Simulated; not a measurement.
SnSeS:

```
CELL_PARAMETERS angstrom
3.76020 0.00000 0.00000
-1.88010 3.25643 0.00000
0.00000 0.00000 6.36403
ATOMIC_POSITIONS crystal
Sn 0.33333 0.66667 0.00765
Se 0.00000 0.00000 0.75771
S 0.66667 0.33333 0.23464
```

The cell comes from a database or a generator and needn't be the stable form of this composition.

* Program: an electronic-structure code
* Task: single point
* Functional: PBEsol
* Potentials or basis: all-electron LAPW, scalar-relativistic
* Cutoff: 257 eV (chosen from the basis error)
* Basis error allowed: 0.001 eV/atom
* k mesh: 8 × 8 × 4
* Occupations: fermi-dirac, width 0.05 eV
* Spin: no spin polarisation

On this cell: pressure -0.7 GPa; largest force 0.049 eV/Å; band gap on the k mesh 0.93 eV, indirect (least direct gap 1.32 eV).

The same run follows on a disturbed copy (atoms moved at random, drawn with an rms of 0.05 Å):

```
CELL_PARAMETERS angstrom
3.76020 0.00000 0.00000
-1.88010 3.25643 0.00000
0.00000 0.00000 6.36403
ATOMIC_POSITIONS crystal
Sn 0.32492 0.64884 0.00500
Se 0.00258 0.00641 0.75804
S 0.65970 0.32784 0.23482
```

Problem. What does the disturbed cell give?

Solution. The energy moves by +5.4 meV/atom; pressure -0.6 GPa; largest force 0.494 eV/Å; band gap on the k mesh 0.87 eV, indirect (least direct gap 1.30 eV).

Forces on the atoms (eV/Å):
```
Sn  -0.059  0.372  0.319
Se   0.001 -0.304 -0.239
S    0.059 -0.068 -0.080
```

Stress tensor (GPa, compression positive):
```
-1.14  0.00  0.16
 0.00 -0.63  0.73
 0.16  0.73  0.10
```

Caveats: spin-orbit coupling is left out, which moves the levels of the heavy elements; this functional lacks dispersion, which binds the layers, so the pressure and a relaxed spacing across them are unreliable (some runs).

A k mesh can miss the band edges.

Cost: of two timed runs behind this (PBEsol single point; inputs of 3 atoms), the shorter needed 22 s of wall time and the longer 82 s, on 2 threads of Arm Neoverse V1. Launch command: `dft run input.yaml --threads 2 --pin off --max-ram 8192MiB --backend cpu --events-out ev --progress --plain --runs-dir out`. The hosts were shared with other jobs. The program was a development build.
